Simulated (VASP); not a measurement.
# ZrH2 (Fm-3m) in VASP: a series of runs

The runs below take ZrH2 through single point, relaxation of cell and atoms, with PBE.

Program: VASP 6.6.1. These are calculated values, not measurements. Logs are shortened: lines on timing, memory, paths and dates and some standing lists are left out, and cuts for length are marked.

## (1) The structure

The structure is cubic, space group Fm-3m (No. 225). The conventional cell has a = 4.818 Å, b = 4.818 Å, c = 4.818 Å, α = 90.00°, β = 90.00°, γ = 90.00°. Zr (site symmetry m-3m) has 8 H at 2.09 Å as nearest neighbours. H (site symmetry -43m) is surrounded by 4 Zr at 2.09 Å.

The cell is a database's computed one.

## (2) Single point, PBE

The input, INCAR:

```
SYSTEM = ZrH2
PREC = Accurate
ENCUT = 450
EDIFF = 1E-7
ISMEAR = 0
SIGMA = 0.02
LREAL = .False.
LASPH = .True.
NELM = 60
ALGO = Normal
ISIF = 2
LWAVE = .False.
LCHARG = .False.
GGA = PE
NBANDS = 14
```

The input, KPOINTS:

```
Automatic mesh
0
Gamma
  4 4 4
  0 0 0
```

The input, POSCAR:

```
ZrH2
1.0
    0.0000000000      2.4092250000      2.4092250000
    2.4092250000      0.0000000000      2.4092250000
    2.4092250000      2.4092250000      0.0000000000
Zr H
1 2
Direct
    0.0000000000      0.0000000000      0.0000000000
    0.2500000000      0.2500000000      0.2500000000
    0.7500000000      0.7500000000      0.7500000000
```

Potentials or basis: VASP PAW PBE potentials, release 64 (Zr_sv_GW, H_GW).

Command:

```sh
$ cat potpaw_PBE.64/Zr_sv_GW/POTCAR potpaw_PBE.64/H_GW/POTCAR > POTCAR
$ mpirun -np 1 vasp_std > vasp.out
```

OUTCAR:

```text
SYSTEM = ZrH2
   PREC = Accurate
   ENCUT = 450
   EDIFF = 1E-7
   ISMEAR = 0
   LREAL = .False.
   LASPH = .True.
   NELM = 60
   ISIF = 2
   GGA = PE

 ion  position               nearest neighbor table
   1  0.000  0.000  0.000-
   2  0.250  0.250  0.250-
   3  0.750  0.750  0.750-

  LATTYP: Found a face centered cubic cell.
 ALAT       =     4.8184500000

  Lattice vectors:

 A1 = (   0.0000000000,   2.4092250000,   2.4092250000)
 A2 = (   2.4092250000,   0.0000000000,   2.4092250000)
 A3 = (   2.4092250000,   2.4092250000,   0.0000000000)

Analysis of symmetry for initial positions (statically):
=====================================================================
 Subroutine PRICEL returns:
 Original cell was already a primitive cell.

 Routine SETGRP: Setting up the symmetry group for a
 face centered cubic supercell.

 Subroutine GETGRP returns: Found 48 space group operations
 (whereof 48 operations were pure point group operations)
 out of a pool of 48 trial point group operations.

The static configuration has the point symmetry O_h .

Analysis of symmetry for dynamics (positions and initial velocities):
=====================================================================
 Subroutine PRICEL returns:
 Original cell was already a primitive cell.

 Routine SETGRP: Setting up the symmetry group for a
 face centered cubic supercell.

 Subroutine GETGRP returns: Found 48 space group operations
 (whereof 48 operations were pure point group operations)
 out of a pool of 48 trial point group operations.

The dynamic configuration has the point symmetry O_h .

 Subroutine INISYM returns: Found 48 space group operations
 (whereof 48 operations are pure point group operations),
 and found     1 'primitive' translations

----------------------------------------------------------------------------------------

                                     Primitive cell

  volume of cell :      27.9680

  direct lattice vectors                    reciprocal lattice vectors
     0.000000000  2.409225000  2.409225000    -0.207535618  0.207535618  0.207535618
     2.409225000  0.000000000  2.409225000     0.207535618 -0.207535618  0.207535618
     2.409225000  2.409225000  0.000000000     0.207535618  0.207535618 -0.207535618

  length of vectors
     3.407158670  3.407158670  3.407158670     0.359462235  0.359462235  0.359462235

  position of ions in fractional coordinates (direct lattice)
     0.000000000  0.000000000  0.000000000
     0.250000000  0.250000000  0.250000000
     0.750000000  0.750000000  0.750000000

  ion indices of the primitive-cell ions
   primitive index   ion index
                 1           1
                 2           2
                 3           3

----------------------------------------------------------------------------------------

 KPOINTS: Automatic mesh

Automatic generation of k-mesh.
 Grid dimensions read from file:
 generate k-points for:    4    4    4

 Generating k-lattice:

  Cartesian coordinates                     Fractional coordinates (reciprocal lattice)
    -0.051883905  0.051883905  0.051883905     0.250000000  0.000000000  0.000000000
     0.051883905 -0.051883905  0.051883905     0.000000000  0.250000000  0.000000000
     0.051883905  0.051883905 -0.051883905     0.000000000  0.000000000  0.250000000

  Length of vectors
     0.089865559  0.089865559  0.089865559

  Shift w.r.t. Gamma in fractional coordinates (k-lattice)
     0.000000000  0.000000000  0.000000000

 Subroutine IBZKPT returns following result:
 ===========================================

 Found      8 irreducible k-points:

 Following reciprocal coordinates:
            Coordinates               Weight
  0.000000  0.000000  0.000000      1.000000
  0.250000  0.000000  0.000000      8.000000
  0.500000  0.000000  0.000000      4.000000
  0.250000  0.250000  0.000000      6.000000
  0.500000  0.250000  0.000000     24.000000
 -0.250000  0.250000  0.000000     12.000000
  0.500000  0.500000  0.000000      3.000000
 -0.250000  0.500000  0.250000      6.000000
   k-points           NKPTS =      8   k-points in BZ     NKDIM =      8   number of bands    NBANDS=     14
   number of dos      NEDOS =    301   number of ions     NIONS =      3
   total plane-waves  NPLWV =  13824
   dimension x,y,z NGX =    24 NGY =   24 NGZ =   24
   dimension x,y,z NGXF=    48 NGYF=   48 NGZF=   48
   ions per type =               1   2
   NGX,Y,Z   is equivalent  to a cutoff of  11.71, 11.71, 11.71 a.u.
   NGXF,Y,Z  is equivalent  to a cutoff of  23.42, 23.42, 23.42 a.u.
 SYSTEM =  ZrH2
   PREC   = accura    normal or accurate (medium, high low for compatibility)
   ISTART =      0    job   : 0-new  1-cont  2-samecut
   ICHARG =      2    charge: 1-file 2-atom 10-const
   ISPIN  =      1    spin polarized calculation?
   LNONCOLLINEAR =      F non collinear calculations
   LSORBIT =      F    spin-orbit coupling
   LASPH  =      T    aspherical Exc in radial PAW
   ENCUT  =  450.0 eV  33.07 Ry    5.75 a.u.   5.89  5.89  5.89*2*pi/ulx,y,z
   NELM   =     60;   NELMIN=  2; NELMDL= -5     # of ELM steps
   EDIFF  = 0.1E-06   stopping-criterion for ELM
   LREAL  =      F    real-space projection
   EDIFFG = 0.1E-05   stopping-criterion for IOM
   NSW    =      0    number of steps for IOM
   IBRION =     -1    ionic relax: 0-MD 1-quasi-New 2-CG
   NFREE  =      0    steps in history (QN), initial steepest desc. (CG)
   ISIF   =      2    stress and relaxation
   ISYM   =      2    0-nonsym 1-usesym 2-fastsym
   POTIM  = 0.5000    time-step for ionic-motion
   TEBEG  =    0.0;   TEEND  =   0.0 temperature during run
   PSTRESS=    0.0 pullay stress
   NELECT =      14.0000    total number of electrons
   NUPDOWN=      -1.0000    fix difference up-down
   EMIN   =  10.00;   EMAX   =-10.00  energy-range for DOS
   EFERMI =   0.00;   METHOD = LEGACY
   ISMEAR =     0;   SIGMA  =   0.02  broadening in eV -4-tet -1-fermi 0-gaus
   EFERMI_NEDOS =   21; number of points for ismear=-14 and -15
   IALGO  =     38    algorithm
   IMIX   =      4    mixing-type and parameters
     AMIX     =   0.40;   BMIX     =  1.00
     AMIX_MAG =   1.60;   BMIX_MAG =  1.00
  volume/ion in A,a.u.               =       9.32        62.91
  Fermi-wavevector in a.u.,A,eV,Ry     =   1.299861  2.456381 22.988919  1.689638
  Thomas-Fermi vector in A             =   2.431097
   LORBIT       =      0    0 simple, 1 ext, 2 COOP (PROOUT), +10 PAW based schemes
   GGA     = PE    functional components
   LHFCALC =     F    Hartree Fock is set to
   AEXX    =    0.0000 exact exchange contribution
   IVDW    =     0    specifies the selected vdW correction
   LEPSILON=     F    determine dielectric tensor
   LRPA    =     F    only Hartree local field effects (RPA)
 non-spin polarized calculation
 Gauss-broadening in eV      SIGMA  =   0.02
  energy-cutoff  :      450.00
  volume of cell :       27.97
 maximum number of plane-waves:       620
   NGX = 11   NGY = 11   NGZ = 11

 number of electron      13.9999996 magnetization

 Free energy of the ion-electron system (eV)
  ---------------------------------------------------
  ext. energy  EPLUGINS =         0.00000000
  ---------------------------------------------------
  free energy    TOTEN  =       -18.72009596 eV

  energy without entropy =      -18.71864035  energy(sigma->0) =      -18.71936815

 E-fermi :   8.3624     XC(G=0): -11.1281

 val. band max:        8.0937174912   @ k =   0.5000   0.0000   0.0000
 cond. band min:       8.3786896987   @ k =   0.2500   0.0000   0.0000
 fundamental gap:      0.2849722074
 Fermi energy:         8.3624214077

 k-point     1 :       0.0000    0.0000    0.0000
  band No.  band energies     occupation
      1     -41.0247      2.00000
      2     -18.7842      2.00000
      3     -18.7842      2.00000
      4     -18.7842      2.00000
      5      -1.3233      2.00000
      6       6.8827      2.00000
      7       7.9812      2.00000
      8       7.9812      2.00000
      9       7.9812      2.00000
     10      10.5143      0.00000
     11      10.5143      0.00000
     12      19.0491      0.00000
     13      20.5213      0.00000
     14      20.5213      0.00000

 k-point     2 :       0.2500    0.0000    0.0000
  band No.  band energies     occupation
      1     -40.9874      2.00000
      2     -19.1152      2.00000
      3     -18.8241      2.00000
      4     -18.8241      2.00000
      5      -0.0386      2.00000
      6       3.9259      2.00000
      7       8.3787      0.25000
      8       8.3787      0.25000
      9      10.4277      0.00000
     10      10.4277      0.00000
     11      12.3683      0.00000
     12      16.0160      0.00000
     13      19.9774      0.00000
     14      23.2653      0.00000

 k-point     3 :       0.5000    0.0000    0.0000
  band No.  band energies     occupation
      1     -40.9502      2.00000
      2     -19.4269      2.00000
      3     -18.8639      2.00000
      4     -18.8639      2.00000
      5       0.8690      2.00000
      6       3.7670      2.00000
      7       8.0937      2.00000
      8       8.0937      2.00000
      9      11.8574      0.00000
     10      11.8574      0.00000
     11      12.9049      0.00000
     12      14.6924      0.00000
     13      19.5146      0.00000
     14      19.6465      0.00000
[... 52 lines left out ...]
 k-point     7 :       0.5000    0.5000    0.0000
  band No.  band energies     occupation
      1     -40.9260      2.00000
      2     -19.4134      2.00000
      3     -18.9957      2.00000
      4     -18.9957      2.00000
      5       1.7407      2.00000
      6       3.6604      2.00000
      7       4.9598      2.00000
      8      12.0173      0.00000
      9      12.1004      0.00000
     10      12.1004      0.00000
     11      14.9551      0.00000
     12      14.9551      0.00000
     13      16.4683      0.00000
     14      17.9991      0.00000

 k-point     8 :      -0.2500    0.5000    0.2500
  band No.  band energies     occupation
      1     -40.9257      2.00000
      2     -19.2089      2.00000
      3     -19.2089      2.00000
      4     -19.0028      2.00000
      5       2.6234      2.00000
      6       2.6234      2.00000
      7       6.0579      2.00000
      8       9.3515      0.00000
      9      12.1086      0.00000
     10      13.4870      0.00000
     11      13.4870      0.00000
     12      14.6924      0.00000
     13      17.8507      0.00000
     14      20.6152      0.00000

------------------------ aborting loop because EDIFF is reached ----------------------------------------

  FORCE on cell =-STRESS in cart. coord.  units (eV):
  Direction    XX          YY          ZZ          XY          YZ          ZX
  --------------------------------------------------------------------------------------
  -------------------------------------------------------------------------------------
  Total       -0.3865405     -0.3865405     -0.3865405     -0.0000000     -0.0000000      0.0000000
  in kB      -22.1433618    -22.1433618    -22.1433618     -0.0000000     -0.0000000      0.0000000
  external PRESSURE =     -22.1433618 kB  Pullay stress =       0.0000000 kB

 VOLUME and BASIS-vectors are now :
 -----------------------------------------------------------------------------
  energy-cutoff  :      450.00
  volume of cell :       27.97
      direct lattice vectors                 reciprocal lattice vectors
     0.000000000  2.409225000  2.409225000    -0.207535618  0.207535618  0.207535618
     2.409225000  0.000000000  2.409225000     0.207535618 -0.207535618  0.207535618
     2.409225000  2.409225000  0.000000000     0.207535618  0.207535618 -0.207535618

 POSITION                                       TOTAL-FORCE (eV/Angst)
 -----------------------------------------------------------------------------------
      0.00000      0.00000      0.00000        -0.000000     -0.000000      0.000000
      1.20461      1.20461      1.20461        -0.000000      0.000000     -0.000000
      3.61384      3.61384      3.61384         0.000000     -0.000000      0.000000
 -----------------------------------------------------------------------------------
    total drift:                               -0.000000      0.000000      0.000000

  FREE ENERGIE OF THE ION-ELECTRON SYSTEM (eV)
  ---------------------------------------------------
  free  energy   TOTEN  =       -18.7200959569 eV

  energy  without entropy=      -18.7186403527  energy(sigma->0) =      -18.71936815
```

Run time: 13 s. Hardware: 1 thread of Intel Xeon Platinum 8175M at 2.50GHz (Skylake/Cascade Lake), shared host; peak memory 0.14 GiB.

What came out:

```yaml
Free_energy: -18.7201 eV
Pressure: -2.2 GPa
Band_gap_on_the_k_mesh: none (metal or under the smearing width)
```

Levels at points of the mesh, in eV from the Fermi level:
| k point | band 3 | band 4 | band 5 | band 6 | band 7 | band 8 | band 9 | band 10 | band 11 | band 12 |
| --- | --- | --- | --- | --- | --- | --- | --- | --- | --- | --- |
| (0.00, 0.00, 0.00) | -27.15 | -27.15 | -9.69 | -1.48 | -0.38 | -0.38 | -0.38 | 2.15 | 2.15 | 10.69 |
| (0.50, 0.00, 0.00) | -27.23 | -27.23 | -7.49 | -4.60 | -0.27 | -0.27 | 3.49 | 3.49 | 4.54 | 6.33 |
| (0.50, 0.50, 0.00) | -27.36 | -27.36 | -6.62 | -4.70 | -3.40 | 3.65 | 3.74 | 3.74 | 6.59 | 6.59 |

Caveat: the k mesh is coarse (spacing up to 0.56 Å⁻¹), so the values aren't converged.

## (3) Single point, PBE

The input, INCAR:

```
  PREC = Accurate
  ENCUT = 450
  EDIFF = 1E-6
  ISMEAR = 0
  SIGMA = 0.02
  LREAL = F
  LASPH = T
  NELM = 60
  ALGO = Normal
  ISIF = 2
  LWAVE = F
  LCHARG = F
  GGA = PE
```

The input, KPOINTS:

```
Automatic mesh
0
Gamma
  5 5 5
```

POSCAR is that of step 2.

Potentials or basis: VASP PAW PBE potentials, release 64 (Zr_sv_GW, H_GW).

Command:

```sh
$ cat potpaw_PBE.64/Zr_sv_GW/POTCAR potpaw_PBE.64/H_GW/POTCAR > POTCAR
$ mpirun -np 1 vasp_std > vasp.out
```

It took 4.5 s on 1 thread of Intel Xeon 6975P-C (Granite Rapids), shared host; peak memory 0.14 GiB.

The run converged. Its results:

```yaml
Free_energy: -18.7364 eV
Pressure: -2.3 GPa
Band_gap_on_the_k_mesh: none (metal or under the smearing width)
```

Levels at points of the mesh, in eV from the Fermi level:
```tsv
k point	band 4	band 5	band 6	band 7	band 8	band 9	band 10	band 11
(0.00, 0.00, 0.00)	-27.10	-9.66	-1.46	-0.35	-0.35	-0.35	2.19	2.19
```

Caveat: the k mesh is coarse (spacing up to 0.45 Å⁻¹), so the values aren't converged.

(Continued in part 2 of 2.)
